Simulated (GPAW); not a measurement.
Crystal: ZrS2.

```
CELL_PARAMETERS angstrom
3.69138 0.00000 0.00000
-1.84569 3.19683 0.00000
0.00000 0.00000 6.04108
ATOMIC_POSITIONS crystal
Zr 0.00000 0.00000 0.00000
S 0.33333 0.66667 0.23791
S 0.66667 0.33333 0.76209
```

The cell is a database's computed one.

```yaml
Program: GPAW 26.7.0
Task: relaxation of cell and atoms
Functional: RPBE
Dispersion: D3(BJ)
Potentials_or_basis: the program's PAW data sets (release 1.2.1) made for this functional
Cutoff: 600 eV
Basis: pw
k_mesh: 8 × 8 × 5
Occupations: fermi-dirac, width 0.05 eV
Spin: no spin polarisation
```

At the start: pressure -9.8 GPa; volume 23.76 Å³/atom.

Task: How do energy, volume and symmetry change on relaxing?

Result: Over 42 steps the energy falls by 186.9 meV/atom and the volume is 17.61 Å³/atom (-25.9 %); space group P-3m1 (No. 164, to 0.05 Å).

Step by step:
```tsv
step	energy change (eV)	largest force (eV/Å)	pressure (GPa)	volume (Å³)
1	0.0000	0.4554	-9.84	71.29
3	-0.1615	0.1637	-5.82	68.38
5	-0.2592	1.0956	1.47	63.67
7	-0.3378	0.9783	3.30	60.54
9	-0.3884	0.2121	-2.48	59.23
11	-0.3959	0.1291	-2.01	59.07
13	-0.4091	0.0384	-1.07	58.74
15	-0.4232	0.2256	-0.09	58.35
17	-0.4396	0.3506	0.37	58.00
19	-0.4645	0.3452	-0.16	57.72
21	-0.4958	0.1954	-1.63	57.36
23	-0.5292	0.0999	-2.27	56.22
25	-0.5553	0.1594	-0.20	53.75
27	-0.5513	0.0552	0.93	52.37
29	-0.5541	0.0048	0.44	52.50
31	-0.5569	0.0732	-0.14	52.68
33	-0.5591	0.0973	-0.41	52.79
35	-0.5607	0.0406	-0.12	52.80
37	-0.5605	0.0186	0.23	52.77
39	-0.5606	0.0121	0.18	52.78
41	-0.5607	0.0021	0.10	52.81
42	-0.5607	0.0032	0.05	52.82
```

Final structure:
```yaml
crystal:
  lattice:
    - [3.38663, 0.00000, 0.00000]
    - [-1.69331, 2.93290, 0.00000]
    - [0.00000, 0.00000, 5.31772]
  atoms:
    - { symbol: Zr, position: [0.00000, 0.00000, 0.00000] }
    - { symbol: S, position: [0.33333, 0.66667, 0.28808] }
    - { symbol: S, position: [0.66667, 0.33333, 0.71192] }
```

Caveat: the real-space grid changes only in steps as the cell moves; the volume moved by over 15 % at a fixed basis, so the end points are rough.

Timing: the RPBE+D3(BJ) cell relaxation behind this (3 atoms in its input) needed 18 min of wall time on one thread of Arm Neoverse V1. The host was shared with other jobs, which can slow a run.
